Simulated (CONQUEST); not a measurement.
# TiC (Fm-3m) in CONQUEST: reference runs, part 2 of 2

CONQUEST 1.3.

**5. Equation of state, PBEsol, 9.75 Å³/atom (volume scaled by 0.96)**

Conquest_input reads:

```
IO.Title TiC
IO.Coordinates coords.dat
IO.FractionalAtomicCoords T
IO.Iprint 2
IO.Iprint_init 1
General.NumberOfSpecies 2
General.PseudopotentialType hamann
AtomMove.TypeOfRun static
AtomMove.FullStress T
Grid.PointsAlongX 32
Grid.PointsAlongY 32
Grid.PointsAlongZ 48
DM.SolutionMethod diagon
Diag.MPMesh T
Diag.GammaCentred T
Diag.MPMeshX 9
Diag.MPMeshY 9
Diag.MPMeshZ 6
Diag.kT 0.00183747
minE.SCTolerance 1e-6
SC.MaxIters 100
IO.AtomChargeOutput T
%block ChemicalSpeciesLabel
1 47.880 Ti
2 12.010 C
%endblock
```

coords.dat reads:

```
    5.7096087746     0.0000000000     0.0000000000
    0.0000000000     5.7096087746     0.0000000000
    0.0000000000     0.0000000000     8.0746061644
4
  0.0000000000   0.0000000000   0.0000000000 1 T T T
  0.5000000000   0.5000000000   0.5000000000 1 T T T
  0.0000000000   0.0000000000   0.5000000000 2 T T T
  0.5000000000   0.5000000000   0.0000000000 2 T T T
```

Started as:

```sh
$ OMP_NUM_THREADS=1 Conquest
```

The run converged. Its results:

| Item | Value |
| --- | --- |
| Free energy | -3557.2148 eV |
| Pressure | 6.5 GPa |
| Band gap on the k mesh | none (metal or under the smearing width) |
| Mulliken charges | Ti +1.10; C -1.10 e |

Caveat: Mulliken charges move with the basis; the basis of atomic orbitals isn't converged, which shifts pressures, moduli and gaps.

**6. Equation of state, PBEsol, 9.95 Å³/atom (volume scaled by 0.98)**

Conquest_input is that of step 5.

coords.dat reads:

```
    5.7489866312     0.0000000000     0.0000000000
    0.0000000000     5.7489866312     0.0000000000
    0.0000000000     0.0000000000     8.1302948631
4
  0.0000000000   0.0000000000   0.0000000000 1 T T T
  0.5000000000   0.5000000000   0.5000000000 1 T T T
  0.0000000000   0.0000000000   0.5000000000 2 T T T
  0.5000000000   0.5000000000   0.0000000000 2 T T T
```

Potentials or basis: PseudoDojo NC PBEsol, DZP, grid of 32 × 32 × 48 points.

Started as:

```sh
$ OMP_NUM_THREADS=1 Conquest
```

Results (log left out):

```yaml
Free_energy: -3557.2321 eV
Pressure: 0.3 GPa
Band_gap_on_the_k_mesh: none (metal or under the smearing width)
Mulliken_charges: Ti +1.12; C -1.12 e
```

Caveat: Mulliken charges move with the basis; the basis of atomic orbitals isn't converged, which shifts pressures, moduli and gaps.

**7. Equation of state, PBEsol, 10.16 Å³/atom**

Conquest_input is that of step 6.

coords.dat reads:

```
    5.7878323138     0.0000000000     0.0000000000
    0.0000000000     5.7878323138     0.0000000000
    0.0000000000     0.0000000000     8.1852309543
4
  0.0000000000   0.0000000000   0.0000000000 1 T T T
  0.5000000000   0.5000000000   0.5000000000 1 T T T
  0.0000000000   0.0000000000   0.5000000000 2 T T T
  0.5000000000   0.5000000000   0.0000000000 2 T T T
```

Started as:

```sh
$ OMP_NUM_THREADS=1 Conquest
```

It converged, with:

- Free energy: -3557.2202 eV
- Pressure: -4.9 GPa
- Band gap on the k mesh: none (metal or under the smearing width)
- Mulliken charges: Ti +1.13; C -1.13 e

Caveat: Mulliken charges move with the basis; the basis of atomic orbitals isn't converged, which shifts pressures, moduli and gaps; the run breaks the cell's symmetry a little.

**8. Equation of state, PBEsol, 10.36 Å³/atom (volume scaled by 1.02)**

Conquest_input is that of step 7.

coords.dat reads:

```
    5.8261634462     0.0000000000     0.0000000000
    0.0000000000     5.8261634462     0.0000000000
    0.0000000000     0.0000000000     8.2394393616
4
  0.0000000000   0.0000000000   0.0000000000 1 T T T
  0.5000000000   0.5000000000   0.5000000000 1 T T T
  0.0000000000   0.0000000000   0.5000000000 2 T T T
  0.5000000000   0.5000000000   0.0000000000 2 T T T
```

Potentials or basis: PseudoDojo NC PBEsol, DZP, grid of 32 × 32 × 48 points.

Started as:

```sh
$ OMP_NUM_THREADS=1 Conquest
```

Standard output:

```text
Simulation cell dimensions:     5.8262 a0 x     5.8262 a0 x     8.2394 a0

      Atomic coordinates (a0)
         Atom         X         Y         Z  Species
            1    0.0000    0.0000    0.0000        1
            2    2.9131    2.9131    4.1197        1
            3    0.0000    0.0000    4.1197        2
            4    2.9131    2.9131    0.0000        2

         Monkhorst-Pack mesh:   9 x   9 x   6 gamma-centred
        This calculation includes non-local pseudopotentials,
         with a maximum core radius of      8.22691935

    Job title: TiC
    Job to be run: static calculation

[... 5 lines left out ...]
      Using Fermi-Dirac smearing

    Integration grid size:     32 x   32 x   48

    Integration grid spacing:  0.182 a0 x 0.182 a0 x 0.172 a0

    Number of species:  2
    --------------------------------------------------------
    |   #  mass (au)  Charge (e)  SF Rad (a0)  NSF  Label  |
    --------------------------------------------------------
    |   1     47.880      12.000        8.557   19  Ti     |
    |   2     12.010       4.000        6.554   13  C      |
    --------------------------------------------------------
          SCF tolerance:                 0.00000100
          SCF iterations:               100

    LibXC version:  6. 2. 2
    Using the GGA functional Perdew, Burke & Ernzerhof SOL
    Using the GGA functional Perdew, Burke & Ernzerhof SOL

[... 33 lines left out ...]
          Total number of electrons        :        32.000008231596361
[... 16 lines left out ...]
          DFT Total Energy                 :      -130.723994642154537 Ha
          Total number of electrons        :        32.000013161485057
    PulayMixSC: Pulay iteration     6 residual:              0.25274E-04
          Harris-Foulkes Energy            :      -130.723997374234528 Ha
          GroundState Energy (E-(1/2)TS)   :      -130.724075324702937 Ha
          Free Energy (E-TS)               :      -130.724153275171318 Ha
          DFT Total Energy                 :      -130.723997137240616 Ha
          Total number of electrons        :        32.000013063162655
    PulayMixSC: Pulay iteration     7 residual:              0.77868E-05
          Harris-Foulkes Energy            :      -130.723997555130126 Ha
          GroundState Energy (E-(1/2)TS)   :      -130.724075413474736 Ha
          Free Energy (E-TS)               :      -130.724153271819347 Ha
          DFT Total Energy                 :      -130.723997554892321 Ha
          Total number of electrons        :        32.000013407664625
    PulayMixSC: Pulay iteration     8 residual:              0.21544E-06
    PulayMixSC: Reached SCF tolerance of  0.21544E-06 after      8 iterations
      | Number of electrons      =        32.000013
      |* band energy as 2Tr[K.H] =       -35.772770545385107 Ha
      |  screened ion-ion energy =       -98.573091937811313 Ha
      |  Ha correction           =         1.084928100659483 Ha
      |  XC correction           =         2.536943321175915 Ha
      | GS Energy as E-(1/2)TS   =      -130.724075413474736 Ha
      | Free Energy as E-TS      =      -130.724153271819347 Ha
      |* Harris-Foulkes energy   =      -130.723997555130126 Ha
      |* DFT total energy        =      -130.723997554892321 Ha
      |  estimated accuracy      =        -0.000000000237804 Ha

    force: Forces on atoms (Ha/a0)
    force:  Atom   X              Y              Z
    force:     1  -0.0000000000   0.0000000000  -0.0000000000
    force:     2   0.0000000000  -0.0000000000  -0.0000000000
    force:     3  -0.0000000000  -0.0000000000   0.0000000000
    force:     4   0.0000000000   0.0000000000  -0.0000000000

    force: Maximum force :        0.00000000(Ha/a0) on atom         2 in z direction
    force: Force Residual:        0.00000000 Ha/a0
    force: Total stress:          8.90488170     0.00000000     0.00000000 GPa
                             0.00000000     8.90488170     0.00000000
                             0.00000000     0.00000000     9.08005682
    force: Average pressure:     -8.96327341 GPa

    force: Finished force
    get_E_and_F: Change in energy during last step of electronic optimisation: -0.18090E-06

    BIBLIOGRAPHY: Please consider citing the following references in the conquest.bib file

    CONQUEST:         Bowler2002pt, Miyazaki2004, Nakata2020
    Basis:            Bowler2019
    DM:               Bowler:2006xr
    Pseudopotentials: Hamann2013, Bowler2019
    XC references from LibXC:
```

Results:

| Property | Result |
| --- | --- |
| Free energy | -3557.1854 eV |
| Pressure | -9.0 GPa |
| Band gap on the k mesh | none (metal or under the smearing width) |
| Mulliken charges | Ti +1.14; C -1.14 e |

Caveat: Mulliken charges move with the basis; the basis of atomic orbitals isn't converged, which shifts pressures, moduli and gaps; the run breaks the cell's symmetry a little.

**9. Equation of state, PBEsol, 10.56 Å³/atom (volume scaled by 1.04)**

Conquest_input is that of step 8.

coords.dat reads:

```
    5.8639967366     0.0000000000     0.0000000000
    0.0000000000     5.8639967366     0.0000000000
    0.0000000000     0.0000000000     8.2929437137
4
  0.0000000000   0.0000000000   0.0000000000 1 T T T
  0.5000000000   0.5000000000   0.5000000000 1 T T T
  0.0000000000   0.0000000000   0.5000000000 2 T T T
  0.5000000000   0.5000000000   0.0000000000 2 T T T
```

Potentials or basis: PseudoDojo NC PBEsol, DZP, grid of 32 × 32 × 48 points.

Started as:

```sh
$ OMP_NUM_THREADS=1 Conquest
```

The run converged. Its results:

```yaml
Free_energy: -3557.1262 eV
Pressure: -14.0 GPa
Band_gap_on_the_k_mesh: none (metal or under the smearing width)
Mulliken_charges: Ti +1.15; C -1.15 e
```

Caveat: Mulliken charges move with the basis; the basis of atomic orbitals isn't converged, which shifts pressures, moduli and gaps; the run breaks the cell's symmetry a little.

**10. Equation of state, PBEsol, 10.77 Å³/atom (volume scaled by 1.06)**

Conquest_input is that of step 9.

coords.dat reads:

```
    5.9013480412     0.0000000000     0.0000000000
    0.0000000000     5.9013480412     0.0000000000
    0.0000000000     0.0000000000     8.3457664355
4
  0.0000000000   0.0000000000   0.0000000000 1 T T T
  0.5000000000   0.5000000000   0.5000000000 1 T T T
  0.0000000000   0.0000000000   0.5000000000 2 T T T
  0.5000000000   0.5000000000   0.0000000000 2 T T T
```

Started as:

```sh
$ OMP_NUM_THREADS=1 Conquest
```

Results (log left out):

```
Free energy            : -3557.0460 eV
Pressure               : -17.4 GPa
Band gap on the k mesh : none (metal or under the smearing width)
Mulliken charges       : Ti +1.15; C -1.15 e
```

Caveat: Mulliken charges move with the basis; the basis of atomic orbitals isn't converged, which shifts pressures, moduli and gaps; the run breaks the cell's symmetry a little.

**11. Equation of state, PBEsol**

Potentials or basis: PseudoDojo NC PBEsol, DZP, grid of 32 × 32 × 48 points.

This step only gathers the single runs of the series.

What came out:

| Quantity | Value |
| --- | --- |
| Equilibrium volume | 9.97 Å³/atom |
| Bulk modulus | 265 GPa |
| Pressure derivative of the bulk modulus | 3.4 (rough: it moves with the points fitted) |

Energy against volume, from the lowest point:
```
volume (Å³/atom)  energy (meV/atom)
           9.548              16.13
           9.752               4.33
           9.955               0.00
          10.158               2.98
          10.361              11.68
          10.564              26.48
          10.767              46.54
```

Caveat: the DZP basis gives volumes some 2 % larger than converged bases do, and moduli off by several per cent; the basis of atomic orbitals isn't converged, which shifts pressures, moduli and gaps.

**12. The runs side by side**

```csv
task,potentials or basis,cell,gap on the mesh (eV),pressure (GPa)
single point,"PseudoDojo NC PBEsol, DZP, grid cutoff 150 Ha",as given,none,-4.9
single point,"PseudoDojo NC PBEsol, DZP, grid cutoff 150 Ha","atoms moved at random, drawn with an rms of 0.05 Å",none,-4.3
equation of state,"PseudoDojo NC PBEsol, DZP, grid of 32 × 32 × 48 points",as given,-,-
```

Alike in all rows: level PBEsol; no spin polarisation; k mesh 9 × 9 × 6; smearing fermi-dirac 0.05 eV.

Caveats: the basis of atomic orbitals isn't converged, which shifts pressures, moduli and gaps; the box holds several primitive cells, so bands are folded and the points are those of the box's own zone (some runs); the run breaks the cell's symmetry a little (some runs); the DZP basis gives volumes some 2 % larger than converged bases do, and moduli off by several per cent (some runs).

Total energies depend on the potentials used, so only differences within one code and one set of settings carry meaning.
